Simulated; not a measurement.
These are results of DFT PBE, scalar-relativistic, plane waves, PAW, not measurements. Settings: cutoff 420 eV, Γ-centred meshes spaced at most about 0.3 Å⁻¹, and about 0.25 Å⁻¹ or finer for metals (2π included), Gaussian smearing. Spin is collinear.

These are static total energies at zero pressure.

Compare these two cells of FeB4, each relaxed at this level.

1. (parallel moments up to 0.3 μB)

```xyz
5
Lattice="3.8750 0.0000 0.0000 -1.9375 3.3558 0.0000 0.0000 0.0000 3.8056" Properties=species:S:1:pos:R:3 pbc="T T T"
B     1.9375    0.0000    1.9028
B    -0.9687    1.6779    1.9028
B     0.9687    1.6779    1.9028
B     0.0000    0.0000    0.0000
Fe    0.0000    0.0000    1.9028
```

2. (parallel moments up to 1.3 μB)

```xyz
5
Lattice="2.8646 0.0000 0.0000 -1.4323 2.4808 0.0000 0.0000 0.0000 5.7137" Properties=species:S:1:pos:R:3 pbc="T T T"
B     0.0000    1.6539    1.3241
B     1.4323    0.8269    4.3896
B     0.0000    0.0000    2.0162
B     0.0000    0.0000    3.6974
Fe    0.0000    0.0000    0.0000
```

Problem. Which is lower in energy, and by how much?

Solution. Cell 2 is lower, by 239 meV/atom. Cell 1 has space group P6/mmm (No. 191), 9.9 Å³/atom and no gap on its mesh; cell 2 has space group P-3m1 (No. 164), 8.1 Å³/atom and no gap. Cell 1 and cell 2 both hold B–B nets. The denser one is the lower, and pressure would at first widen the difference. Even the lower one lies +0.28 eV/atom against the reference forms of the elements (uncorrected), so neither is stable at this level. In cell 1, B on a site of symmetry mmm has 4 B at 1.94 Å and 2 Fe at 1.94 Å; B on a site of symmetry 6/mmm has 2 Fe at 1.90 Å; Fe is surrounded by 8 B at 1.90–1.94 Å. In cell 2, around B on its first site lie 3 B at 1.79 Å and 3 Fe at 2.12 Å; around B on its second site lie 1 B at 1.68 Å, 3 B at 1.79 Å and 1 Fe at 2.02 Å; around Fe lie 8 B at 2.02–2.12 Å. Both come from invented guesses. The lowest form computed isn't among them: it has space group Pnnm (No. 58), 7.2 Å³/atom, is reached from a cell as deposited in COD and lies 0.46 eV/atom below the best shown.

The magnetic state reached may not be the lowest. Cells relaxed within their symmetry can be saddle points. Some types were kept out of the candidates beforehand, so the set may lack a known form.
